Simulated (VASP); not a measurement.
# Nb4N3 (I4/mmm) in VASP: equation of state

Aim: energy against volume of Nb4N3 in PBE, for its equilibrium volume and stiffness.

Everything below comes from runs of VASP 6.6.1. Logs are shortened: lines on timing, memory, paths and dates and some standing lists are left out, and cuts for length are marked.

## Step 1: The structure

Symmetry: I4/mmm, No. 139, tetragonal system. The conventional cell has a = 4.429 Å, b = 4.429 Å, c = 8.712 Å, α = 90.00°, β = 90.00°, γ = 90.00°. Nb (site symmetry mmm) has 4 N at 2.18 to 2.21 Å as nearest neighbours. Nb (site symmetry 4mm) has 5 N at 2.21 Å as nearest neighbours. Around N (site symmetry 4/mmm) lie 6 Nb at 2.21 Å. N (site symmetry -4m2) is surrounded by 6 Nb at 2.18 to 2.21 Å.

The cell comes from a database or a generator and needn't be the stable form of this composition.

## Step 2: Equation of state, PBE, 11.48 Å³/atom (volume scaled by 0.94)

The input, INCAR:

```
SYSTEM = Nb4N3
ALGO = Normal
EDIFF = 1E-7
ENCUT = 520
GGA = PE
ISIF = 2
ISMEAR = -1
LASPH = .True.
LCHARG = .False.
LREAL = .False.
LWAVE = .False.
NBANDS = 42
NELM = 100
PREC = Accurate
SIGMA = 0.05
```

The input, KPOINTS:

```
k-points
0
Gamma
  9 9 9
  0 0 0
```

The input, POSCAR:

```
Nb4N3
1.0
   -2.1693962943      2.1693962943      4.2669830493
    2.1693962943     -2.1693962943      4.2669830493
    2.1693962943      2.1693962943     -4.2669830493
Nb N
4 3
Direct
    0.5000000000      0.0000000000      0.5000000000
    0.2538780000      0.2538780000      0.0000000000
    0.7461220000      0.7461220000      0.0000000000
    0.0000000000      0.5000000000      0.5000000000
    0.0000000000      0.0000000000      0.0000000000
    0.7500000000      0.2500000000      0.5000000000
    0.2500000000      0.7500000000      0.5000000000
```

Potentials or basis: VASP PAW PBE potentials, release 64 (Nb_sv, N).

Launch:

```sh
$ cat potpaw_PBE.64/Nb_sv/POTCAR potpaw_PBE.64/N/POTCAR > POTCAR
$ mpirun -np 1 vasp_std > vasp.out
```

OUTCAR:

```text
SYSTEM = Nb4N3
   EDIFF = 1E-7
   ENCUT = 520
   GGA = PE
   ISIF = 2
   ISMEAR = -1
   LASPH = .True.
   LREAL = .False.
   NELM = 100
   PREC = Accurate

 Found     75 irreducible k-points:

 Following reciprocal coordinates:
            Coordinates               Weight
  0.000000  0.000000  0.000000      1.000000
  0.111111  0.000000 -0.000000      8.000000
  0.222222  0.000000 -0.000000      8.000000
  0.333333  0.000000 -0.000000      8.000000
  0.444444  0.000000 -0.000000      8.000000
  0.111111  0.111111 -0.000000      8.000000
   k-points           NKPTS =     75   k-points in BZ     NKDIM =     75   number of bands    NBANDS=     42
   number of dos      NEDOS =    301   number of ions     NIONS =      7
   total plane-waves  NPLWV =  64000
   dimension x,y,z NGX =    40 NGY =   40 NGZ =   40
   dimension x,y,z NGXF=    80 NGYF=   80 NGZF=   80
   ions per type =               4   3
   NGX,Y,Z   is equivalent  to a cutoff of  12.65, 12.65, 12.65 a.u.
   NGXF,Y,Z  is equivalent  to a cutoff of  25.31, 25.31, 25.31 a.u.
 SYSTEM =  Nb4N3
   PREC   = accura    normal or accurate (medium, high low for compatibility)
   ISTART =      0    job   : 0-new  1-cont  2-samecut
   ICHARG =      2    charge: 1-file 2-atom 10-const
   ISPIN  =      1    spin polarized calculation?
   LNONCOLLINEAR =      F non collinear calculations
   LSORBIT =      F    spin-orbit coupling
   LASPH  =      T    aspherical Exc in radial PAW
   ENCUT  =  520.0 eV  38.22 Ry    6.18 a.u.   9.77  9.77  9.77*2*pi/ulx,y,z
   NELM   =    100;   NELMIN=  2; NELMDL= -5     # of ELM steps
   EDIFF  = 0.1E-06   stopping-criterion for ELM
   LREAL  =      F    real-space projection
   EDIFFG = 0.1E-05   stopping-criterion for IOM
   NSW    =      0    number of steps for IOM
   IBRION =     -1    ionic relax: 0-MD 1-quasi-New 2-CG
   NFREE  =      0    steps in history (QN), initial steepest desc. (CG)
   ISIF   =      2    stress and relaxation
   ISYM   =      2    0-nonsym 1-usesym 2-fastsym
   POTIM  = 0.5000    time-step for ionic-motion
   TEBEG  =    0.0;   TEEND  =   0.0 temperature during run
   PSTRESS=    0.0 pullay stress
   NELECT =      67.0000    total number of electrons
   NUPDOWN=      -1.0000    fix difference up-down
   EMIN   =  10.00;   EMAX   =-10.00  energy-range for DOS
   EFERMI =   0.00;   METHOD = LEGACY
   ISMEAR =    -1;   SIGMA  =   0.05  broadening in eV -4-tet -1-fermi 0-gaus
   EFERMI_NEDOS =   21; number of points for ismear=-14 and -15
   IALGO  =     38    algorithm
   IMIX   =      4    mixing-type and parameters
     AMIX     =   0.40;   BMIX     =  1.00
     AMIX_MAG =   1.60;   BMIX_MAG =  1.00
  volume/ion in A,a.u.               =      11.48        77.44
  Fermi-wavevector in a.u.,A,eV,Ry     =   1.541039  2.912141 32.311117  2.374800
  Thomas-Fermi vector in A             =   2.647041
   LORBIT       =      0    0 simple, 1 ext, 2 COOP (PROOUT), +10 PAW based schemes
   GGA     = PE    functional components
   LHFCALC =     F    Hartree Fock is set to
   AEXX    =    0.0000 exact exchange contribution
   IVDW    =     0    specifies the selected vdW correction
   LEPSILON=     F    determine dielectric tensor
   LRPA    =     F    only Hartree local field effects (RPA)
 non-spin polarized calculation
  energy-cutoff  :      520.00
  volume of cell :       80.33
 maximum number of plane-waves:      2194
   NGX = 19   NGY = 19   NGZ = 19

 number of electron      66.9999999 magnetization

 Free energy of the ion-electron system (eV)
  ---------------------------------------------------
  ext. energy  EPLUGINS =         0.00000000
  ---------------------------------------------------
  free energy    TOTEN  =       -72.91308780 eV

  energy without entropy =      -72.89265945  energy(sigma->0) =      -72.90287363

 E-fermi :  13.3571     XC(G=0): -13.2674

 val. band max:       13.3477979982   @ k =  -0.1111  -0.4444   0.1111
 cond. band min:      13.3613424811   @ k =  -0.2222  -0.4444   0.2222
 fundamental gap:      0.0135444830
 Fermi energy:        13.3571267002

 k-point     1 :       0.0000    0.0000    0.0000
  band No.  band energies     occupation
      1     -42.5049      2.00000
      2     -42.3747      2.00000
      3     -41.9209      2.00000
      4     -41.8439      2.00000
      5     -18.9484      2.00000
      6     -18.9484      2.00000
[... 34 lines left out ...]
     41      16.4533      0.00000
     42      16.7485      0.00000

 k-point     2 :       0.1111    0.0000   -0.0000
  band No.  band energies     occupation
      1     -42.4998      2.00000
      2     -42.3779      2.00000
      3     -41.9198      2.00000
      4     -41.8469      2.00000
      5     -18.9690      2.00000
      6     -18.9382      2.00000
[... 34 lines left out ...]
     41      16.3631      0.00000
     42      16.6353      0.00000

 k-point     3 :       0.2222    0.0000   -0.0000
  band No.  band energies     occupation
      1     -42.4855      2.00000
      2     -42.3872      2.00000
      3     -41.9162      2.00000
      4     -41.8555      2.00000
      5     -19.0005      2.00000
      6     -18.9075      2.00000
[... 34 lines left out ...]
     41      16.2865      0.00000
     42      16.7121      0.00000

 k-point     4 :       0.3333    0.0000   -0.0000
  band No.  band energies     occupation
      1     -42.4652      2.00000
      2     -42.4018      2.00000
      3     -41.9090      2.00000
      4     -41.8685      2.00000
      5     -18.9968      2.00000
      6     -18.8571      2.00000
[... 34 lines left out ...]
     41      16.2533      0.00000
     42      16.4600      0.00000

 k-point     5 :       0.4444    0.0000   -0.0000
  band No.  band energies     occupation
      1     -42.4425      2.00000
      2     -42.4206      2.00000
      3     -41.8978      2.00000
      4     -41.8835      2.00000
      5     -18.9420      2.00000
      6     -18.8561      2.00000
[... 34 lines left out ...]
     41      16.2314      0.00000
     42      16.3349      0.00000

 k-point     6 :       0.1111    0.1111   -0.0000
  band No.  band energies     occupation
      1     -42.4938      2.00000
      2     -42.3810      2.00000
      3     -41.9199      2.00000
      4     -41.8498      2.00000
      5     -19.0232      2.00000
      6     -18.9046      2.00000
[... 34 lines left out ...]
     41      16.5430      0.00000
     42      16.6893      0.00000

 [... further k-points ...]
[... 5 lines left out ...]
  --------------------------------------------------------------------------------------
  -------------------------------------------------------------------------------------
  Total        6.5069335      6.5069335      6.6339722      0.0000000     -0.0000000      0.0000000
  in kB      129.7861206    129.7861206    132.3200123      0.0000000     -0.0000000      0.0000000
  external PRESSURE =     130.6307512 kB  Pullay stress =       0.0000000 kB

 VOLUME and BASIS-vectors are now :
 -----------------------------------------------------------------------------
  energy-cutoff  :      520.00
  volume of cell :       80.33
      direct lattice vectors                 reciprocal lattice vectors
    -2.169396294  2.169396294  4.266983049     0.000000000  0.230478867  0.117178811
     2.169396294 -2.169396294  4.266983049     0.230478867  0.000000000  0.117178811
     2.169396294  2.169396294 -4.266983049     0.230478867  0.230478867  0.000000000

 POSITION                                       TOTAL-FORCE (eV/Angst)
 -----------------------------------------------------------------------------------
      0.00000      2.16940      0.00000        -0.000000     -0.000000      0.000000
      0.00000      0.00000      2.16659         0.000000      0.000000      0.182103
      0.00000      0.00000      6.36738        -0.000000     -0.000000     -0.182103
      2.16940      0.00000      0.00000        -0.000000     -0.000000      0.000000
      0.00000      0.00000      0.00000        -0.000000     -0.000000      0.000000
      0.00000      2.16940      2.13349        -0.000000     -0.000000     -0.000000
      2.16940      0.00000      2.13349        -0.000000     -0.000000     -0.000000
 -----------------------------------------------------------------------------------
    total drift:                               -0.000000     -0.000000      0.000000

  FREE ENERGIE OF THE ION-ELECTRON SYSTEM (eV)
  ---------------------------------------------------
  free  energy   TOTEN  =       -72.9130878014 eV

  energy  without entropy=      -72.8926594522  energy(sigma->0) =      -72.90287363
```

It took 4.2 min on 1 thread of Intel Xeon 6975P-C (Granite Rapids), shared host; peak memory 0.36 GiB.

Results:

```
Free energy            : -72.9131 eV
Pressure               : 13.1 GPa
Largest force          : 0.182 eV/Å
Band gap on the k mesh : none (metal or under the smearing width)
```

## Step 3: Equation of state, PBE, 11.72 Å³/atom (volume scaled by 0.96)

The input, INCAR:

```
SYSTEM = Nb4N3
PREC = Accurate ; ENCUT = 520
EDIFF = 1E-7 ; ISMEAR = -1
SIGMA = 0.05 ; LREAL = .FALSE.
LASPH = .TRUE. ; NELM = 60
ALGO = Normal ; ISIF = 2
LWAVE = .FALSE. ; LCHARG = .FALSE.
GGA = PE ; NBANDS = 42
```

The input, KPOINTS:

```
regular mesh
0
G
  9 9 9
  0 0 0
```

POSCAR, as its differences from that of step 2:

```diff
@@ -2,5 +2,5 @@
 1.0
-   -2.1693962943      2.1693962943      4.2669830493
-    2.1693962943     -2.1693962943      4.2669830493
-    2.1693962943      2.1693962943     -4.2669830493
+   -2.1846742363      2.1846742363      4.2970332158
+    2.1846742363     -2.1846742363      4.2970332158
+    2.1846742363      2.1846742363     -4.2970332158
 Nb N
```

Potentials or basis: VASP PAW PBE potentials, release 64 (Nb_sv, N).

Launch:

```sh
$ cat potpaw_PBE.64/Nb_sv/POTCAR potpaw_PBE.64/N/POTCAR > POTCAR
$ mpirun -np 1 vasp_std > vasp.out
```

Run time: 4.5 min. Hardware: 1 thread of Intel Xeon 6975P-C (Granite Rapids), shared host; peak memory 0.36 GiB.

The run converged. Its results:

| Item | Value |
| --- | --- |
| Free energy | -73.0169 eV |
| Pressure | 6.2 GPa |
| Largest force | 0.107 eV/Å |
| Band gap on the k mesh | none (metal or under the smearing width) |

[end of part 1 of 2]
